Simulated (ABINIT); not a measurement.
# B2W (P6/mmm) in ABINIT: settings compared

Aim: see how the results for B2W move with the level of theory and the settings. Levels: PBEsol, LDA. Tasks: single point.

Program: ABINIT 10.8.3 (patched build). These are calculated values, not measurements. Logs are shortened: lines on timing, memory, paths and dates and some standing lists are left out, and cuts for length are marked. The log counts tension as positive stress, the text compression.

### 1 The structure

The structure is hexagonal, space group P6/mmm (No. 191). Conventional cell: a = 3.020 Å, b = 3.020 Å, c = 3.050 Å, α = 90.00°, β = 90.00°, γ = 120.00°. Around W (site symmetry 6/mmm) lie 12 B at 2.32 Å. Around B (site symmetry -6m2) lie 3 B at 1.74 Å.

### 2 Single point, PBEsol

Contents of run.abi:

```
# Pseudopotentials
pp_dirpath "./"
pseudos "W.upf, B.upf"

# Structure
acell 3*1.0
rprim
     5.7069728964     0.0000000000     0.0000000000
    -2.8534864482     4.9423835069     0.0000000000
     0.0000000000     0.0000000000     5.7636646801
ntypat 2
znucl 74 5
natom 3
typat 1 2 2
xred
     0.0000000000     0.0000000000     0.0000000000
     0.6666666667     0.3333333333     0.5000000000
     0.3333333333     0.6666666667     0.5000000000

# Plane-wave basis
ecut 925.187132 eV

# k points
kptopt 1
ngkpt 8 8 7
nshiftk 1
shiftk 0.0 0.0 0.0

# Exchange and correlation
ixc -116133

# Bands and occupations
nband 14
occopt 3
tsmear 0.05 eV

# SCF cycle
nstep 100
tolvrs 1.0e-10

# Output
iomode 3
prtwf 0
prtden 0
prteig 0
prtebands 0
enunit 1
```

Potentials or basis: PseudoDojo NC SR PBEsol v0.4.1 standard.

The run is started by

```bash
> mpirun --bind-to none -np 4 abinit run.abi > log 2>&1
```

run.abo:

```text
.Version 10.8.3 of ABINIT
 Symmetries : space group P6/m m m (#191); Bravais hP (primitive hexag.)
================================================================================
 Values of the parameters that define the memory need of the present run
     intxc =       0    ionmov =       0      iscf =       7    lmnmax =       8
     lnmax =       8     mgfft =      32  mpssoang =       4    mqgrid =    3001
     natom =       3  nloc_mem =       1    nspden =       1   nspinor =       1
    nsppol =       1      nsym =      24    n1xccc =    2501    ntypat =       2
    occopt =       3   xclevel =       2
       mpw =        1559          nfft =       28800          nkpt =          40
================================================================================
================================================================================

--------------------------------------------------------------------------------
------------- Echo of variables that govern the present computation ------------
--------------------------------------------------------------------------------
 -outvars: echo values of preprocessed input variables --------
            acell      1.0000000000E+00  1.0000000000E+00  1.0000000000E+00 Bohr
              amu      1.83850000E+02  1.08110000E+01
             ecut      3.40000000E+01 Hartree
           enunit           1
              ixc     -116133
         kptrlatt        8    0    0      0    8    0      0    0    7
          kptrlen      4.03456528E+01
            natom           3
            nband          14
            ngfft          30      30      32
             nkpt          40
            nstep         100
             nsym          24
           ntypat           2
           occopt           3
           prtden           0
        prtebands           0
           prteig           0
            prtwf           0
            rprim      5.7069728964E+00  0.0000000000E+00  0.0000000000E+00
                      -2.8534864482E+00  4.9423835069E+00  0.0000000000E+00
                       0.0000000000E+00  0.0000000000E+00  5.7636646801E+00
          spgroup         191
           tolvrs      1.00000000E-10
           tsmear      1.83746611E-03 Hartree
            typat      1  2  2
           xangst      0.0000000000E+00  0.0000000000E+00  0.0000000000E+00
                       1.5099999990E+00  8.7179890587E-01  1.5249999990E+00
                      -3.8665744795E-17  1.7435978117E+00  1.5249999990E+00
            xcart      0.0000000000E+00  0.0000000000E+00  0.0000000000E+00
                       2.8534864482E+00  1.6474611690E+00  2.8818323400E+00
                      -7.3067668116E-17  3.2949223379E+00  2.8818323400E+00
             xred      0.0000000000E+00  0.0000000000E+00  0.0000000000E+00
                       6.6666666667E-01  3.3333333333E-01  5.0000000000E-01
                       3.3333333333E-01  6.6666666667E-01  5.0000000000E-01
            znucl       74.00000    5.00000

================================================================================

 chkinp: Checking input parameters for consistency.

================================================================================
== DATASET  1 ==================================================================

--- !DatasetInfo
iteration_state: {dtset: 1, }
dimensions: {natom: 3, nkpt: 40, mband: 14, nsppol: 1, nspinor: 1, nspden: 1, mpw: 1559, }
cutoff_energies: {ecut:  34.0, pawecutdg:  -1.0, }
electrons: {nelect:   2.00000000E+01, charge:   0.00000000E+00, occopt:   3.00000000E+00, tsmear:   1.83746611E-03, }
meta: {optdriver: 0, ionmov: 0, optcell: 0, iscf: 7, paral_kgb: 0, }
...

 Real(R)+Recip(G) space primitive vectors, cartesian coordinates (Bohr,Bohr^-1):
 R(1)=  5.7069729  0.0000000  0.0000000  G(1)=  0.1752242  0.1011658  0.0000000
 R(2)= -2.8534864  4.9423835  0.0000000  G(2)=  0.0000000  0.2023315  0.0000000
 R(3)=  0.0000000  0.0000000  5.7636647  G(3)=  0.0000000  0.0000000  0.1735007
 Unit cell volume ucvol=  1.6257021E+02 bohr^3
 Angles (23,13,12)=  9.00000000E+01  9.00000000E+01  1.20000000E+02 degrees

 getcut: wavevector=  0.0000  0.0000  0.0000  ngfft=  30  30  32
         ecut(hartree)=     34.000   => boxcut(ratio)=   2.00416

--- Pseudopotential description ------------------------------------------------
- pspini: atom type   1  psp file is ./W.upf
12 -116133 3 -1 1396                          pspcod,pspxc,lmax,lloc,mmax
     nproj     2     2     2     2

- pspini: atom type   2  psp file is ./B.upf
12 -116133 1 -1 1534                          pspcod,pspxc,lmax,lloc,mmax
     nproj     2     2     0     0

   3.58335207E+02                                ecore*ucvol(ha*bohr**3)
--------------------------------------------------------------------------------

================================================================================

--- !BeginCycle
iteration_state: {dtset: 1, }
solver: {iscf: 7, nstep: 100, nline: 4, wfoptalg: 0, }
tolerances: {tolvrs: 1.00E-10, }
...

     iter   Etot(hartree)      deltaE(h)  residm     vres2
 ETOT  1  -81.552455764679    -8.155E+01 1.399E-01 5.681E+02
 ETOT  2  -81.566961902603    -1.451E-02 8.027E-02 5.832E+02
 ETOT  3  -81.709476188713    -1.425E-01 1.251E-01 4.931E-01
 ETOT  4  -81.709774551379    -2.984E-04 1.009E-02 6.350E-02
 ETOT  5  -81.709790256137    -1.570E-05 3.140E-03 2.595E-03
 ETOT  6  -81.709790851387    -5.952E-07 1.247E-02 1.340E-04
 ETOT  7  -81.709790884804    -3.342E-08 1.588E-03 2.585E-06
 ETOT  8  -81.709790885458    -6.535E-10 4.124E-03 1.769E-08
 ETOT  9  -81.709790885462    -4.206E-12 5.562E-04 5.489E-11

 At SCF step    9       vres2   =  5.49E-11 < tolvrs=  1.00E-10 =>converged.

 Cartesian components of stress tensor (hartree/bohr^3)
  sigma(1 1)= -8.57495999E-04  sigma(3 2)=  0.00000000E+00
  sigma(2 2)= -8.57495999E-04  sigma(3 1)=  0.00000000E+00
  sigma(3 3)= -1.38618862E-03  sigma(2 1)=  0.00000000E+00

--- !ResultsGS
iteration_state: {dtset: 1, }
comment   : Summary of ground state results
lattice_vectors:
- [  5.7069729,   0.0000000,   0.0000000, ]
- [ -2.8534864,   4.9423835,   0.0000000, ]
- [  0.0000000,   0.0000000,   5.7636647, ]
lattice_lengths: [   5.70697,    5.70697,    5.76366, ]
lattice_angles: [ 90.000,  90.000, 120.000, ] # degrees, (23, 13, 12)
lattice_volume:   1.6257021E+02
convergence: {deltae: -4.206E-12, res2:  5.489E-11, residm:  5.562E-04, diffor: null, }
etotal    :  -8.17097909E+01
entropy   :   0.00000000E+00
fermie    :   7.29272568E-01
cartesian_stress_tensor: # hartree/bohr^3
- [ -8.57495999E-04,   0.00000000E+00,   0.00000000E+00, ]
- [  0.00000000E+00,  -8.57495999E-04,   0.00000000E+00, ]
- [  0.00000000E+00,   0.00000000E+00,  -1.38618862E-03, ]
pressure_GPa:   3.0413E+01
xred      :
- [  0.0000E+00,   0.0000E+00,   0.0000E+00,  W]
- [  6.6667E-01,   3.3333E-01,   5.0000E-01,  B]
- [  3.3333E-01,   6.6667E-01,   5.0000E-01,  B]
cartesian_forces: # hartree/bohr
- [ -0.00000000E+00,  -0.00000000E+00,  -0.00000000E+00, ]
- [  4.71816718E-29,   2.72403509E-29,  -0.00000000E+00, ]
- [ -4.71816718E-29,  -2.72403509E-29,  -0.00000000E+00, ]
force_length_stats: {min:   0.00000000E+00, max:   5.44807019E-29, mean:   3.63204679E-29, }
...

 Integrated electronic density in atomic spheres:
 ------------------------------------------------
 Atom  Sphere_radius  Integrated_density
    1        2.00000         10.32217486
    2        2.00000          3.02474229
    3        2.00000          3.02474229
================================================================================

 ----iterations are completed or convergence reached----

 Mean square residual over all n,k,spin=   38.413E-07; max=  55.617E-05
 reduced coordinates (array xred) for    3 atoms
       0.000000000000      0.000000000000      0.000000000000
       0.666666666667      0.333333333333      0.500000000000
       0.333333333333      0.666666666667      0.500000000000
 rms dE/dt=  1.2693E-28; max dE/dt=  2.6926E-28; dE/dt below (all hartree)
    1       0.000000000000      0.000000000000      0.000000000000
    2      -0.000000000000      0.000000000000      0.000000000000
    3       0.000000000000      0.000000000000      0.000000000000

 cartesian coordinates (angstrom) at end:
    1      0.00000000000000     0.00000000000000     0.00000000000000
    2      1.50999999898358     0.87179890587334     1.52499999896315
    3     -0.00000000000000     1.74359781174668     1.52499999896315

 cartesian forces (hartree/bohr) at end:
    1     -0.00000000000000    -0.00000000000000    -0.00000000000000
    2      0.00000000000000     0.00000000000000    -0.00000000000000
    3     -0.00000000000000    -0.00000000000000    -0.00000000000000
 frms,max,avg= 2.5682449E-29 4.7181672E-29   0.000E+00  0.000E+00  0.000E+00 h/b

 cartesian forces (eV/Angstrom) at end:
    1     -0.00000000000000    -0.00000000000000    -0.00000000000000
    2      0.00000000000000     0.00000000000000    -0.00000000000000
    3     -0.00000000000000    -0.00000000000000    -0.00000000000000
 frms,max,avg= 1.3206446E-27 2.4261791E-27   0.000E+00  0.000E+00  0.000E+00 e/A
 length scales=  1.000000000000  1.000000000000  1.000000000000 bohr
              =  0.529177210544  0.529177210544  0.529177210544 angstroms
 Fermi (or HOMO) energy (eV) =  19.84452   Average Vxc (eV)= -14.45842
 Eigenvalues (   eV  ) for nkpt=  40  k points:
 kpt#   1, nband= 14, wtk=  0.00223, kpt=  0.0000  0.0000  0.0000 (reduced coord)
 -55.42338  -19.75203  -19.50116  -19.50116    2.94891   13.42936   13.42936   13.50457
  15.99296   20.09899   20.09899   23.09566   23.09819   23.22970
 prteigrs : prtvol=0 or 1, do not print more k-points.

--- !EnergyTerms
iteration_state     : {dtset: 1, }
comment             : Components of total free energy in Hartree
kinetic             :  2.50750316509273E+01
hartree             :  8.88802437247530E+00
xc                  : -1.91591272603547E+01
Ewald energy        : -6.75712850616652E+01
psp_core            :  2.20418743382175E+00
local_psp           : -4.38257234869969E+01
non_local_psp       :  1.26795454967101E+01
internal            : -8.17093468550823E+01
'-kT*entropy'       : -4.44030379618645E-04
total_energy        : -8.17097908854619E+01
total_energy_eV     : -2.22343667986264E+03
band_energy         : -2.91922495500687E+00
...

 Cartesian components of stress tensor (hartree/bohr^3)
  sigma(1 1)= -8.57495999E-04  sigma(3 2)=  0.00000000E+00
  sigma(2 2)= -8.57495999E-04  sigma(3 1)=  0.00000000E+00
  sigma(3 3)= -1.38618862E-03  sigma(2 1)=  0.00000000E+00

-Cartesian components of stress tensor (GPa)         [Pressure=  3.0413E+01 GPa]
- sigma(1 1)= -2.52284033E+01  sigma(3 2)=  0.00000000E+00
- sigma(2 2)= -2.52284033E+01  sigma(3 1)=  0.00000000E+00
- sigma(3 3)= -4.07830774E+01  sigma(2 1)=  0.00000000E+00

== END DATASET(S) ==============================================================
================================================================================

 -outvars: echo values of variables after computation  --------
            acell      1.0000000000E+00  1.0000000000E+00  1.0000000000E+00 Bohr
           etotal     -8.1709790885E+01
            fcart     -0.0000000000E+00 -0.0000000000E+00 -0.0000000000E+00
                       4.7181671826E-29  2.7240350930E-29 -0.0000000000E+00
                      -4.7181671826E-29 -2.7240350930E-29 -0.0000000000E+00
            rprim      5.7069728964E+00  0.0000000000E+00  0.0000000000E+00
                      -2.8534864482E+00  4.9423835069E+00  0.0000000000E+00
                       0.0000000000E+00  0.0000000000E+00  5.7636646801E+00
           strten     -8.5749599906E-04 -8.5749599858E-04 -1.3861886243E-03
                       0.0000000000E+00  0.0000000000E+00  0.0000000000E+00
           xangst      0.0000000000E+00  0.0000000000E+00  0.0000000000E+00
                       1.5099999990E+00  8.7179890587E-01  1.5249999990E+00
                      -3.8665744795E-17  1.7435978117E+00  1.5249999990E+00
             xred      0.0000000000E+00  0.0000000000E+00  0.0000000000E+00
                       6.6666666667E-01  3.3333333333E-01  5.0000000000E-01
                       3.3333333333E-01  6.6666666667E-01  5.0000000000E-01
 Calculation completed.
```

Run time: 12 s. Hardware: 4 MPI ranks of Arm Neoverse N1, shared host; peak memory 0.24 GiB.

Results:

```yaml
Free_energy: -2223.4367 eV
Pressure: 30.4 GPa
Band_gap_on_the_k_mesh: none (metal or under the smearing width)
Valence_electrons_inside_the_program's_atomic_spheres: W 10.32; B 3.02
```

Stress tensor (GPa, compression positive):
```
25.23  0.00  0.00
 0.00 25.23  0.00
 0.00  0.00 40.78
```

Caveat: the pressure on the cell as given is tens of GPa. The run has no spin-orbit coupling, so splittings on W are missing.

### 3 Single point, LDA

run.abi, as its differences from that of step 2:

```diff
@@ -20,3 +20,3 @@
 # Plane-wave basis
-ecut 925.187132 eV
+ecut 30.0
 
@@ -29,3 +29,3 @@
 # Exchange and correlation
-ixc -116133
+ixc 7
```

Potentials or basis: PseudoDojo NC SR LDA v0.4.1 standard.

The run is started by

```bash
> mpirun --bind-to none -np 4 abinit run.abi > log 2>&1
```

run.abo:

```text
.Version 10.8.3 of ABINIT
 Symmetries : space group P6/m m m (#191); Bravais hP (primitive hexag.)
================================================================================
 Values of the parameters that define the memory need of the present run
     intxc =       0    ionmov =       0      iscf =       7    lmnmax =       8
     lnmax =       8     mgfft =      30  mpssoang =       4    mqgrid =    3001
     natom =       3  nloc_mem =       1    nspden =       1   nspinor =       1
    nsppol =       1      nsym =      24    n1xccc =    2501    ntypat =       2
    occopt =       3   xclevel =       1
       mpw =        1288          nfft =       27000          nkpt =          40
================================================================================
================================================================================

--------------------------------------------------------------------------------
------------- Echo of variables that govern the present computation ------------
[... 209 lines left out ...]
================================================================================

 -outvars: echo values of variables after computation  --------
            acell      1.0000000000E+00  1.0000000000E+00  1.0000000000E+00 Bohr
           etotal     -8.1848116817E+01
            fcart      7.8636119709E-30  4.5400584883E-30 -0.0000000000E+00
                       5.5045283797E-29  8.6261111278E-29 -0.0000000000E+00
                      -6.2908895767E-29 -9.0801169766E-29 -0.0000000000E+00
            rprim      5.7069728964E+00  0.0000000000E+00  0.0000000000E+00
                      -2.8534864482E+00  4.9423835069E+00  0.0000000000E+00
                       0.0000000000E+00  0.0000000000E+00  5.7636646801E+00
           strten     -5.2413483184E-04 -5.2413483136E-04 -1.0869449709E-03
                       0.0000000000E+00  0.0000000000E+00  0.0000000000E+00
           xangst      0.0000000000E+00  0.0000000000E+00  0.0000000000E+00
                       1.5099999990E+00  8.7179890587E-01  1.5249999990E+00
                      -3.8665744795E-17  1.7435978117E+00  1.5249999990E+00
             xred      0.0000000000E+00  0.0000000000E+00  0.0000000000E+00
                       6.6666666667E-01  3.3333333333E-01  5.0000000000E-01
                       3.3333333333E-01  6.6666666667E-01  5.0000000000E-01
 Calculation completed.
```

It took 5.1 s on 4 MPI ranks of AMD EPYC 9R45 (Zen 5), shared host; peak memory 0.24 GiB.

Results:

```
Free energy                                           : -2227.2007 eV
Pressure                                              : 20.9 GPa
Band gap on the k mesh                                : none (metal or under the smearing width)
Valence electrons inside the program's atomic spheres : W 10.34; B 3.04
```

Levels at points of the mesh, in eV from the Fermi level:
```
           k point  band 8  band 9  band 10  band 11  band 12  band 13
(0.00, 0.00, 0.00)   -6.30   -3.83     0.24     0.24     3.19     3.19
(0.50, 0.00, 0.00)   -6.50   -5.62    -0.76     1.28     1.38     2.15
```

Caveat: so large a pressure means that the cell lies far from this level's equilibrium, or that cutoff or potentials fall short.
